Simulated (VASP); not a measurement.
# CsH (Fm-3m) in VASP: a series of runs

One crystal, CsH, is run at these levels: PBE; tasks: single point.

Program: VASP 6.6.1. These are calculated values, not measurements. Logs are shortened: lines on timing, memory, paths and dates and some standing lists are left out, and cuts for length are marked.

### Step 1. Starting point

The structure is cubic, space group Fm-3m (No. 225). The conventional cell has a = 6.376 Å, b = 6.376 Å, c = 6.376 Å, α = 90.00°, β = 90.00°, γ = 90.00°. Cs (site symmetry m-3m) has 6 H at 3.19 Å as nearest neighbours. H (site symmetry m-3m) has 6 Cs at 3.19 Å as nearest neighbours.

### Step 2. Single point, PBE

The input, INCAR:

```
PREC = Accurate
ENCUT = 450
EDIFF = 1E-6
ISMEAR = 0
SIGMA = 0.02
LREAL = False
LASPH = True
NELM = 100
ALGO = Normal
ISIF = 2
LWAVE = False
LCHARG = False
GGA = PE
```

The input, KPOINTS:

```
regular mesh
0
Gamma
  4 4 4
```

The input, POSCAR:

```
CsH
1.0
    0.0000000000      3.1880000000      3.1880000000
    3.1880000000      0.0000000000      3.1880000000
    3.1880000000      3.1880000000      0.0000000000
Cs H
1 1
Direct
    0.0000000000      0.0000000000      0.0000000000
    0.5000000000      0.5000000000      0.5000000000
```

Potentials or basis: VASP PAW PBE potentials, release 64 (Cs_sv_GW, H_GW).

Started as:

```sh
$ cat potpaw_PBE.64/Cs_sv_GW/POTCAR potpaw_PBE.64/H_GW/POTCAR > POTCAR
$ mpirun -np 1 vasp_std > vasp.out
```

OUTCAR:

```text
PREC = Accurate
   ENCUT = 450
   EDIFF = 1E-6
   ISMEAR = 0
   LREAL = False
   LASPH = True
   NELM = 100
   ISIF = 2
   GGA = PE

 ion  position               nearest neighbor table
   1  0.000  0.000  0.000-
   2  0.500  0.500  0.500-

  LATTYP: Found a face centered cubic cell.
 ALAT       =     6.3760000000

  Lattice vectors:

 A1 = (   0.0000000000,   3.1880000000,   3.1880000000)
 A2 = (   3.1880000000,   0.0000000000,   3.1880000000)
 A3 = (   3.1880000000,   3.1880000000,   0.0000000000)

Analysis of symmetry for initial positions (statically):
=====================================================================
 Subroutine PRICEL returns:
 Original cell was already a primitive cell.

 Routine SETGRP: Setting up the symmetry group for a
 face centered cubic supercell.

 Subroutine GETGRP returns: Found 48 space group operations
 (whereof 48 operations were pure point group operations)
 out of a pool of 48 trial point group operations.

The static configuration has the point symmetry O_h .

Analysis of symmetry for dynamics (positions and initial velocities):
=====================================================================
 Subroutine PRICEL returns:
 Original cell was already a primitive cell.

 Routine SETGRP: Setting up the symmetry group for a
 face centered cubic supercell.

 Subroutine GETGRP returns: Found 48 space group operations
 (whereof 48 operations were pure point group operations)
 out of a pool of 48 trial point group operations.

The dynamic configuration has the point symmetry O_h .

 Subroutine INISYM returns: Found 48 space group operations
 (whereof 48 operations are pure point group operations),
 and found     1 'primitive' translations

----------------------------------------------------------------------------------------

                                     Primitive cell

  volume of cell :      64.8015

  direct lattice vectors                    reciprocal lattice vectors
     0.000000000  3.188000000  3.188000000    -0.156838143  0.156838143  0.156838143
     3.188000000  0.000000000  3.188000000     0.156838143 -0.156838143  0.156838143
     3.188000000  3.188000000  0.000000000     0.156838143  0.156838143 -0.156838143

  length of vectors
     4.508512837  4.508512837  4.508512837     0.271651632  0.271651632  0.271651632

  position of ions in fractional coordinates (direct lattice)
     0.000000000  0.000000000  0.000000000
[... 66 lines left out ...]
   NFREE  =      0    steps in history (QN), initial steepest desc. (CG)
   ISIF   =      2    stress and relaxation
   ISYM   =      2    0-nonsym 1-usesym 2-fastsym
   POTIM  = 0.5000    time-step for ionic-motion
   TEBEG  =    0.0;   TEEND  =   0.0 temperature during run
   PSTRESS=    0.0 pullay stress
   NELECT =      10.0000    total number of electrons
   NUPDOWN=      -1.0000    fix difference up-down
   EMIN   =  10.00;   EMAX   =-10.00  energy-range for DOS
   EFERMI =   0.00;   METHOD = LEGACY
   ISMEAR =     0;   SIGMA  =   0.02  broadening in eV -4-tet -1-fermi 0-gaus
   EFERMI_NEDOS =   21; number of points for ismear=-14 and -15
   IALGO  =     38    algorithm
   IMIX   =      4    mixing-type and parameters
     AMIX     =   0.40;   BMIX     =  1.00
     AMIX_MAG =   1.60;   BMIX_MAG =  1.00
  volume/ion in A,a.u.               =      32.40       218.65
  Fermi-wavevector in a.u.,A,eV,Ry     =   0.878105  1.659378 10.491026  0.771069
  Thomas-Fermi vector in A             =   1.998146
   LORBIT       =      0    0 simple, 1 ext, 2 COOP (PROOUT), +10 PAW based schemes
   GGA     = PE    functional components
   LHFCALC =     F    Hartree Fock is set to
   AEXX    =    0.0000 exact exchange contribution
   IVDW    =     0    specifies the selected vdW correction
   LEPSILON=     F    determine dielectric tensor
   LRPA    =     F    only Hartree local field effects (RPA)
 non-spin polarized calculation
 Gauss-broadening in eV      SIGMA  =   0.02
  energy-cutoff  :      450.00
  volume of cell :       64.80
 maximum number of plane-waves:      1424
   NGX = 15   NGY = 15   NGZ = 15

 number of electron      10.0000000 magnetization

 Free energy of the ion-electron system (eV)
  ---------------------------------------------------
  ext. energy  EPLUGINS =         0.00000000
  ---------------------------------------------------
  free energy    TOTEN  =        -6.22580556 eV

  energy without entropy =       -6.22580556  energy(sigma->0) =       -6.22580556

 E-fermi :   1.2111     XC(G=0):  -7.2052

 val. band max:        1.0768641937   @ k =   0.5000   0.0000   0.0000
 cond. band min:       3.4043767977   @ k =   0.5000   0.0000   0.0000
 fundamental gap:      2.3275126039
 Fermi energy:         1.2111148089

 k-point     1 :       0.0000    0.0000    0.0000
  band No.  band energies     occupation
      1     -20.3364      2.00000
      2      -6.8034      2.00000
      3      -6.8034      2.00000
      4      -6.8034      2.00000
      5      -0.6125      2.00000
      6       6.3155      0.00000
      7       6.3155      0.00000
      8       6.3155      0.00000
      9       6.9746      0.00000
[... 73 lines left out ...]
 k-point     8 :      -0.2500    0.5000    0.2500
  band No.  band energies     occupation
      1     -20.2344      2.00000
      2      -7.2986      2.00000
      3      -7.2986      2.00000
      4      -7.1152      2.00000
      5       0.3627      2.00000
      6       5.3151      0.00000
      7       5.3151      0.00000
      8       6.2985      0.00000
      9       9.4014      0.00000

------------------------ aborting loop because EDIFF is reached ----------------------------------------

  FORCE on cell =-STRESS in cart. coord.  units (eV):
  Direction    XX          YY          ZZ          XY          YZ          ZX
  --------------------------------------------------------------------------------------
  -------------------------------------------------------------------------------------
  Total        0.0240136      0.0240136      0.0240136     -0.0000000     -0.0000000      0.0000000
  in kB        0.5937221      0.5937221      0.5937221     -0.0000000     -0.0000000      0.0000000
  external PRESSURE =       0.5937221 kB  Pullay stress =       0.0000000 kB

 VOLUME and BASIS-vectors are now :
 -----------------------------------------------------------------------------
  energy-cutoff  :      450.00
  volume of cell :       64.80
      direct lattice vectors                 reciprocal lattice vectors
     0.000000000  3.188000000  3.188000000    -0.156838143  0.156838143  0.156838143
     3.188000000  0.000000000  3.188000000     0.156838143 -0.156838143  0.156838143
     3.188000000  3.188000000  0.000000000     0.156838143  0.156838143 -0.156838143

 POSITION                                       TOTAL-FORCE (eV/Angst)
 -----------------------------------------------------------------------------------
      0.00000      0.00000      0.00000        -0.000000      0.000000     -0.000000
      3.18800      3.18800      3.18800         0.000000     -0.000000      0.000000
 -----------------------------------------------------------------------------------
    total drift:                                0.000000     -0.000000     -0.000000

  FREE ENERGIE OF THE ION-ELECTRON SYSTEM (eV)
  ---------------------------------------------------
  free  energy   TOTEN  =        -6.2258055605 eV

  energy  without entropy=       -6.2258055605  energy(sigma->0) =       -6.22580556
```

OSZICAR:

```text
N       E                     dE             d eps       ncg     rms          rms(c)
DAV:   1     0.621015368316E+02    0.62102E+02   -0.34251E+03   144   0.784E+02
DAV:   2    -0.243996426457E+01   -0.64542E+02   -0.61879E+02   211   0.184E+02
DAV:   3    -0.714193963034E+01   -0.47020E+01   -0.46965E+01   155   0.542E+01
DAV:   4    -0.730049264532E+01   -0.15855E+00   -0.15853E+00   240   0.133E+01
DAV:   5    -0.730134844450E+01   -0.85580E-03   -0.85578E-03   196   0.496E-01    0.489E+00
DAV:   6    -0.639457101597E+01    0.90678E+00   -0.99351E-01   152   0.452E+00    0.358E+00
DAV:   7    -0.620303744801E+01    0.19153E+00   -0.11703E+00   148   0.420E+00    0.418E+00
DAV:   8    -0.620807942030E+01   -0.50420E-02   -0.56935E-02   167   0.170E+00    0.449E+00
DAV:   9    -0.622468120951E+01   -0.16602E-01   -0.11088E-02   150   0.800E-01    0.251E+00
DAV:  10    -0.622573269949E+01   -0.10515E-02   -0.48624E-03   153   0.474E-01    0.783E-01
DAV:  11    -0.622529712342E+01    0.43558E-03   -0.29285E-03   170   0.350E-01    0.295E-01
DAV:  12    -0.622547589674E+01   -0.17877E-03   -0.11816E-04   205   0.985E-02    0.239E-01
DAV:  13    -0.622581358923E+01   -0.33769E-03   -0.35339E-03   144   0.442E-01    0.223E-01
DAV:  14    -0.622581501996E+01   -0.14307E-05   -0.93883E-05   183   0.850E-02    0.237E-01
DAV:  15    -0.622580442770E+01    0.10592E-04   -0.21638E-04   161   0.102E-01    0.609E-02
DAV:  16    -0.622580527751E+01   -0.84981E-06   -0.38281E-05   168   0.465E-02    0.102E-02
DAV:  17    -0.622580556053E+01   -0.28301E-06   -0.61032E-07   115   0.106E-02
   1 F= -.62258056E+01 E0= -.62258056E+01  d E =-.190487E-22
```

stdout:

```text
POSCAR found type information on POSCAR CsH
 POSCAR found :  2 types and       2 ions
 scaLAPACK will be used
 LDA part: xc-table for (Slater+PW92), standard interpolation
 POSCAR, INCAR and KPOINTS ok, starting setup
 FFT: planning ... GRIDC
 FFT: planning ... GRID_SOFT
 FFT: planning ... GRID
 WAVECAR not read
 entering main loop
```

It took 14 s on 1 thread of Intel Xeon Platinum 8259CL at 2.50GHz (Skylake/Cascade Lake), shared host; peak memory 0.18 GiB.

What came out:

- Free energy: -6.2258 eV
- Pressure: 0.1 GPa
- Band gap on the k mesh: 2.33 eV, direct

Levels at points of the mesh, in eV from the valence-band top:
```csv
k point,band 1,band 2,band 3,band 4,band 5,band 6,band 7,band 8,band 9
"(0.00, 0.00, 0.00)",-21.41,-7.88,-7.88,-7.88,-1.69,5.24,5.24,5.24,5.90
"(0.50, 0.00, 0.00)",-21.34,-8.71,-7.97,-7.97,0.00,2.33,4.79,4.79,7.26
"(0.50, 0.50, 0.00)",-21.31,-8.58,-8.15,-8.15,-1.14,3.21,5.69,8.00,8.16
```

Caveat: the k mesh is coarse (spacing up to 0.43 Å⁻¹), so the values aren't converged; spin-orbit coupling is left out, which moves the levels of the heavy elements. Expect the measured gap to be larger: semilocal functionals such as PBE lack the derivative discontinuity.

### Step 3. Single point, PBE

The input, INCAR:

```
ALGO = Fast ; EDIFF = 1E-6
ENCUT = 500 ; GGA = PE
ISIF = 2 ; ISMEAR = 0
LASPH = True ; LCHARG = False
LREAL = False ; LWAVE = False
NELM = 100 ; PREC = Accurate
SIGMA = 0.02
```

The input, KPOINTS:

```
k-points
0
Gamma
  4 4 4
```

POSCAR is that of step 2.

Potentials or basis: VASP PAW PBE potentials, release 64 (Cs_sv_GW, H_GW).

Started as:

```sh
$ cat potpaw_PBE.64/Cs_sv_GW/POTCAR potpaw_PBE.64/H_GW/POTCAR > POTCAR
$ mpirun -np 1 vasp_std > vasp.out
```

Run time: 17 s. Hardware: 1 thread of Intel Xeon Platinum 8488C (Sapphire Rapids), shared host; peak memory 0.21 GiB.

The run converged. Its results:

```yaml
Free_energy: -6.2274 eV
Pressure: 0.2 GPa
Band_gap_on_the_k_mesh: 2.32 eV, direct
```

Levels at points of the mesh, in eV from the valence-band top:
| k point | band 3 | band 4 | band 5 | band 6 | band 7 | band 8 |
| --- | --- | --- | --- | --- | --- | --- |
| (0.00, 0.00, 0.00) | -7.89 | -7.89 | -1.69 | 5.23 | 5.23 | 5.23 |
| (0.50, 0.00, 0.00) | -7.98 | -7.98 | 0.00 | 2.32 | 4.79 | 4.79 |
| (0.50, 0.50, 0.00) | -8.16 | -8.16 | -1.14 | 3.21 | 5.68 | 8.00 |

Caveat: the k mesh is coarse (spacing up to 0.43 Å⁻¹), so the values aren't converged; spin-orbit coupling is left out, which moves the levels of the heavy elements. A k mesh can miss the band edges.
